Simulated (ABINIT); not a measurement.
Set up this calculation in ABINIT 10.8.3 (patched build), as the native input.

| Quantity | Value |
| --- | --- |
| Task | equation of state |
| Functional | PBE |
| Potentials or basis | JTH PAW PBE v2.0 |
| Cutoff | 599 eV |
| k mesh | 7 × 7 × 7 |
| Occupations | fermi-dirac, width 0.05 eV |
| Spin | no spin polarisation |
| Fine-grid cutoff | 1197.3 eV |
| Exchange and correlation inside the PAW spheres | full angular mesh (pawxcdev 0, this build's default; the released program takes 1) |

BiSb:

```
CELL_PARAMETERS angstrom
2.22630 1.28535 3.97515
-2.22630 1.28535 3.97515
0.00000 -2.57070 3.97515
ATOMIC_POSITIONS crystal
Bi 0.23197 0.23197 0.23197
Sb 0.76803 0.76803 0.76803
```

The cell comes from a database or a generator and needn't be the stable form of this composition.

The input as run:

run.abi

```
ndtset 7
getwfk -1
scalecart1 3*0.9795861087
scalecart2 3*0.9864848297
scalecart3 3*0.9932883884
scalecart4 3*1.0000000000
scalecart5 3*1.0066227096
scalecart6 3*1.0131594038
scalecart7 3*1.0196128224

pp_dirpath "./"
pseudos "Bi.GGA_PBE-JTH.xml, Sb.GGA_PBE-JTH.xml"

acell 3*1.0 Angstrom
rprim
     2.2262956380     1.2853523859     3.9751495700
    -2.2262956380     1.2853523859     3.9751495700
     0.0000000000    -2.5707047718     3.9751495700
ntypat 2
znucl 83 51
natom 2
typat 1 2
xred
     0.2319674900     0.2319674900     0.2319674900
     0.7680311600     0.7680311600     0.7680311600

ecut 22.0
pawecutdg 44.0

kptopt 1
ngkpt 7 7 7
nshiftk 1
shiftk 0.0 0.0 0.0

ixc 11

nband 19
occopt 3
tsmear 0.00183747

nstep 100
tolvrs 1.0e-9

iomode 3
prtwf 1
prtden 0
prteig 0
prtebands 0
enunit 2
```

Potentials or basis: JTH PAW PBE v2.0.

Command:

```sh
$ abinit run.abi > log 2>&1
```

Results of the run:

```
Equilibrium volume                        : 34.67 Å³/atom
Bulk modulus at fixed shape and positions : 46 GPa
Pressure derivative of the bulk modulus   : 4.6
```

Caveat: pressures at fixed basis lie under the slope of the energies; the cell was scaled at fixed shape and fractional positions, which overstates the stiffness of a crystal with free parameters, most of all of layers and chains.

Run time: 7.6 min on 1 thread of Arm Neoverse V1 (shared host), peak memory 0.25 GiB.
